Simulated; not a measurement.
GdInCu4 with scf.convergence.dr2_threshold, scf.max_iter changed

Level of theory: PBE, collinear spin, scalar-relativistic; plane waves to 420 eV (PAW set soft_2), k-mesh 8×8×8. These are the settings of the reference run.

Cell:

```
Cu Gd In
1.0
     0.00000    3.64342    3.64342
     3.64342    0.00000    3.64342
     3.64342    3.64342    0.00000
Cu Gd In
4 1 1
Direct
  0.62447 0.12658 0.62447
  0.62447 0.62447 0.12658
  0.62447 0.62447 0.62447
  0.12658 0.62447 0.62447
  0.00000 0.00000 0.00000
  0.25000 0.25000 0.25000
```

The reference run of this cell is solved again as a single point with these keys changed:

| key | reference run | changed run |
| --- | --- | --- |
| scf.convergence.dr2_threshold | not typed | -1e-06 |
| scf.max_iter | not typed | 100 |

**Question.** How far do the results move?

**Answer.** It is refused before the calculation starts. Message: Error: invalid value for `scf.convergence.dr2_threshold`: must be finite and > 0; got -0.000001 eV
